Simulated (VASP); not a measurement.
Here is a VASP 6.6.1 calculation.

Contents of INCAR:

```
SYSTEM = HgS
  PREC = Accurate
  ENCUT = 600
  EDIFF = 1E-6
  ISMEAR = -1
  SIGMA = 0.05
  LREAL = .False.
  LASPH = .True.
  NELM = 60
  ALGO = Normal
  ISIF = 3
  LWAVE = .False.
  LCHARG = .False.
  GGA = PS
  IVDW = 11
  IBRION = 2
  NSW = 60
  EDIFFG = -0.005
```

Contents of KPOINTS:

```
Automatic mesh
0
Gamma
  8 8 8
  0 0 0
```

The input POSCAR:

```
HgS
1.0
    0.0000000000      2.9258500000      2.9258500000
    2.9258500000      0.0000000000      2.9258500000
    2.9258500000      2.9258500000      0.0000000000
Hg S
1 1
Direct
    0.0000000000      0.0000000000      0.0000000000
    0.7500000000      0.7500000000      0.7500000000
```

Potentials or basis: VASP PAW PBE potentials, release 64 (Hg, S).

Run with:

```sh
$ cat potpaw_PBE.64/Hg/POTCAR potpaw_PBE.64/S/POTCAR > POTCAR
$ mpirun -np 1 vasp_std > vasp.out
```

Question: Predict the band gap on the k mesh.

Answer: None (metal or under the smearing width).

Question: Predict the dispersion energy per atom.

Answer: -0.244 eV.

Question: What does it give for the space group after relaxing (to 0.05 Å)?

Answer: F-43m (No. 216).

Question: Estimate the relaxed volume.

Answer: 24.66 Å³/atom.

The path:
| step | energy change (eV) | largest force (eV/Å) | pressure (GPa) | volume (Å³) |
| --- | --- | --- | --- | --- |
| 1 | 0.0000 | 0.0000 | -1.03 | 50.09 |
| 2 | -0.0019 | 0.0000 | 0.57 | 48.94 |
| 3 | -0.0025 | 0.0000 | -0.01 | 49.32 |

Caveat: the PAW data sets were made with another functional, which shifts forces and pressure a little; pairwise dispersion overbinds metals, which lowers pressure and volume. The run has no spin-orbit coupling, so splittings on Hg are missing.

Cost: the PBEsol+D3 cell relaxation behind this (2 atoms in its input) took 27 s on one MPI rank of Intel Xeon Platinum 8488C (Sapphire Rapids). The host was shared, so the time is rough.
